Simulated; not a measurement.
# Calculated gradients around a point defect for CaF2 with Te replacing F

Defect: Te replacing F, cell charge -1, 24 atoms; a supercell of CaF2 (fluorite type, Fm-3m) built from a computed structure from the Materials Project (it need not be an observed phase), with the ions relaxed around the defect (PBE).

```cif
data_Ca8TeF15
_symmetry_space_group_name_H-M 'F-43m'
_symmetry_Int_Tables_number 216
_cell_length_a 11.0321
_cell_length_b 11.0321
_cell_length_c 11.0321
_cell_angle_alpha 90.000
_cell_angle_beta 90.000
_cell_angle_gamma 90.000
loop_
_atom_site_label
_atom_site_type_symbol
_atom_site_symmetry_multiplicity
_atom_site_Wyckoff_symbol
_atom_site_fract_x
_atom_site_fract_y
_atom_site_fract_z
Ca1 Ca 16 e 0.3733 0.1267 0.3733
Ca4 Ca 16 e 0.8872 0.8872 0.6128
Te Te 4 d 0.7500 0.7500 0.7500
F10 F 24 f 0.0000 0.7455 0.0000
F16 F 4 c 0.2500 0.2500 0.2500
F17 F 4 a 0.5000 0.0000 0.5000
F18 F 24 g 0.7500 0.0213 0.7500
F24 F 4 b 0.0000 0.5000 0.0000
```

One atom of each set is listed; the run and its k-mesh use a cell of 24 atoms with edges of 7.80, 7.80, 7.80 Å.

Method: Kohn–Sham DFT, PBE, plane waves and PAW, scalar-relativistic, 420 eV cutoff, Γ-centred 3×3×3 k-points, Fermi–Dirac smearing 0.01 eV, cell charge -1.

V_zz is the principal component of the electric field gradient with the largest magnitude, η = (V_xx − V_yy)/V_zz and C_Q = eQV_zz/h.

Moments used: Q(43Ca) = -40.80 mb. A dash for C_Q marks nuclei without such a moment.

**Question.** List the sites by distance from the defect with their parameters.

**Answer.** The run is not spin-polarised.

| site | atoms alike | distance (Å) | to the next image (Å) | V_zz (10²¹ V/m²) | η | C_Q (MHz) |
| --- | --- | --- | --- | --- | --- | --- |
| Te | 1 | 0.00 | 7.80 | 0.00 | – | – |
| Ca4 | 4 | 2.62 | 5.86 | -4.39 | 0.00 | 4.33 |
| F18 | 6 | 2.99 | 6.07 | -2.73 | 0.25 | – |
| F10 | 6 | 3.90 | 3.90 | 1.00 | 0.57 | – |
| Ca1 | 4 | 4.58 | 4.58 | 0.13 | 0.00 | -0.131 |
| F17 | 1 | 4.78 | 4.78 | 0.00 | – | – |
| F24 | 1 | 4.78 | 4.78 | 0.00 | – | – |
| F16 | 1 | 5.52 | 5.52 | 0.00 | – | – |

In the pure host every site is cubic and has no gradient, so all of these come from the defect and its images.

The impurity has 4 Ca at 2.62 Å.

The defect repeats with the cell of 24 atoms, so it feels its images. F10, Ca1, F17, F24 and F16 lie about as near to a second image as to the first, so V_zz and η there (zeros too) aren't those beside a lone defect. The relaxation keeps the site symmetry -43m of the start, so the impurity can't leave its site; a start off the site could end lower. A uniform background compensates the cell's charge. Without spin–orbit coupling the gradients at and beside Te can be off by some per cent, at some sites by more. The cell keeps the host's lattice, and with the defect in it the PBE pressure is 10 GPa (in a charged cell this depends on the convention for the mean potential).

Timing: the run behind this (24 atoms in its input) needed 89 s of wall time on one thread of Intel Xeon Platinum 8488C (Sapphire Rapids). Command: `dft run input.yaml --threads 1 --pin off --max-ram 2560MiB --backend cpu --events-out ev --progress --plain --runs-dir out`. The machine was shared with other jobs. The program was a development build.
